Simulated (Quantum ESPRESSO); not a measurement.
**TlSe under changes of volume**

One of the cells (26.423 Å³/atom); the others are scaled copies at fixed shape and fractional positions:

```
Tl Se
1.0
     3.75265    0.00000    0.00000
     0.00000    3.75265    0.00000
     0.00000    0.00000    3.75265
Tl Se
1 1
Direct
  0.50000 0.50000 0.50000
  0.00000 0.00000 0.00000
```

The cell comes from a database or a generator and needn't be the stable form of this composition.

* Program: Quantum ESPRESSO 7.5
* Functional: PBE
* Potentials or basis: SSSP 1.3 efficiency PBE
* Cutoff: 748 eV
* Density cutoff: 5987 eV
* k mesh: 7 × 7 × 7
* Occupations: fermi-dirac, width 0.05 eV
* Spin: no spin polarisation

```csv
volume (Å³/atom),energy over the lowest point (meV/atom),pressure (GPa)
24.838,11.22,2.4
25.366,4.55,1.4
25.895,0.92,0.5
26.423,0.00,-0.2
26.952,?,?
27.480,4.80,-1.4
28.009,9.88,-2.0
```

What does the run at 26.952 Å³/atom give?

Energy over the lowest point 1.39 meV/atom; pressure -0.9 GPa.

Worked out: A Birch-Murnaghan fit of order 3 (a polynomial in V^(-2/3)) to the other rows has its minimum at 26.36 Å³/atom with B0 = V·E''(V) = 36 GPa and B' = 6.4. It gives 1.40 meV/atom at 26.952 Å³/atom, against the run's 1.39, and -dE/dV = -0.7 GPa, against -0.9.

Energies are extrapolated to zero smearing.

Timing: 7 timed runs behind this (PBE single point; inputs of 2 atoms) needed 9.9 to 13 s of wall time each (median 12 s), on one thread of AMD EPYC 9R45 (Zen 5). Launch command: `OMP_NUM_THREADS=1 pw.x -in pw.in > pw.out`. The hosts were shared, so the times are rough.
